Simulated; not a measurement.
Settings compared: NaF

The input file (plane waves):

```yaml
crystal:
  lattice:
    - [0.0, 2.313616, 2.313616]
    - [2.313616, 0.0, 2.313616]
    - [2.313616, 2.313616, 0.0]
  atoms:
    - { symbol: Na, position: [0.0, 0.0, 0.0] }
    - { symbol: F, position: [0.5, 0.5, 0.5] }
  symmetry: { tolerance: 0.0003 }
kpoints:
  mp_grid: { grid: [7, 7, 7], shift: [0, 0, 0] }
magnetization:
  spin_polarized: false
scf:
  occupations: { method: fermi_dirac, width: 0.0893 }
hamiltonian:
  pseudopotentials: { kind: paw }
  xc: pbe
basis:
  ecutwfc: 420
output:
  forces: true
  stress: true
  eigenvalues: true
```

Launch command:

```bash
dft run input.yaml --threads 1 --pin off --max-ram 2560MiB --backend cpu --events-out ev --progress --plain --runs-dir out
```

Origin of the cell: a database entry, scaled a little.

Output of this run (shortened):

```
SCF iter   1: F=—  HF=-2297.422893 eV  Δρ=7.32e-4  dr2=8.79e-5
SCF iter   2: F=—  HF=-2297.422515 eV  Δρ=1.02e-3  dr2=1.45e-4
SCF iter   3: F=—  HF=-2297.422489 eV  Δρ=3.41e-4  dr2=1.37e-5
SCF iter   4: F=—  HF=-2297.422504 eV  Δρ=3.65e-5  dr2=1.09e-7
SCF iter   5: F=—  HF=-2297.422505 eV  Δρ=4.28e-5  dr2=3.13e-7
SCF iter   6: F=-2297.422505 eV  HF=-2297.422505 eV  Δρ=1.55e-5  dr2=4.19e-8
SCF 1 converged in 6 iterations: F = -2297.422505 eV  dr2 = 4.19e-8
SCF converged after 6 iterations
Free energy (F): -2297.422505 eV
Harris-Foulkes:  -2297.422505 eV  (|F-HF|=3.77e-8)
Internal energy: -2297.422505 eV  (E = F + TS)
E sigma→0 (E₀):  -2297.422505 eV
Fermi energy:    4.390377 eV
--- Per-component energies (eV) ---
  E_band       = -232.879094
  E_kinetic    = 329.321896
  E_local      = -1690.075990  (includes V_loc(G=0)·N_el)
  E_nonlocal   = 188.720110
  E_hartree    = 599.535220
  E_xc         = -120.225967
  E_vxc        = -154.220245  (∫ρ·V_xc dr)
  E_paw        = -463.649024  (= ΣΔE_a)
  E_vpaw       = -105.691071  (= ΣTr[D̂ρ^β])
  E_aug_tail   = 0.002009  (compensation charges beyond the density's cutoff)
  E_ewald      = -1141.050758
  E_smearing   = -0.000000  (= −TS)
  Σ components = -2297.422505   (vs F -2297.422505, Δ=0.00e0)
--- Forces (eV/Å), atoms counted from 1 ---
  atom   1  Na    -0.000000     0.000000     0.000000
  atom   2  F      0.000000     0.000000     0.000000
  max |Σ_I F_I| component: 0.0 eV/Å
--- Stress (GPa, compression-positive) ---
        2.370132       0.000000       0.000000
       -0.000000       2.370132       0.000000
        0.000000       0.000000       2.370132
  P = ⅓ Tr σ = 2.3701 GPa (23.701 kbar)
```

The same input was run again with these changes:

1. `scf.lower_state_search` default → light
2. `hamiltonian.dispersion` default → d3bjatm
3. `scf.occupations.method` fermi_dirac → cold; `scf.occupations.width` 0.0893 → 0.05; `scf.initial_density.chi_scale` default → 0.1; `basis.ecutwfc` 420 → "800 eV"
4. `total_charge` default → 0.5; `scf.max_iter` default → 100

```
 run        end  SCF iterations  P (GPa)  max force component (eV/Å)  gap on mesh (eV)  moment (μB)  ΔE(σ→0) (meV/atom)
base  converged               6     2.37                       0.000              6.34            –                   0
   1  converged               6     2.37                       0.000              6.34            –                0.00
   2  converged               6     0.38                       0.000              6.34            –                   –
   3  converged               7     2.37                       0.000              6.34            –               -3.15
   4  converged               8        –                       0.000                 –            –                   –
```

Energies are compared only where functional, datasets, charge and starting cell are the same.

Not properties of the system: run 4 (a charge that the system can't hold).

Run 4: charged cell with a uniform background, whose pressure depends on convention; the k mesh is coarse if the cell is a metal.

The base run ran for 0.62 s on 1 thread of Arm Neoverse V1, with other jobs on the host, peak memory 0.25 GiB, from the program's own first density.
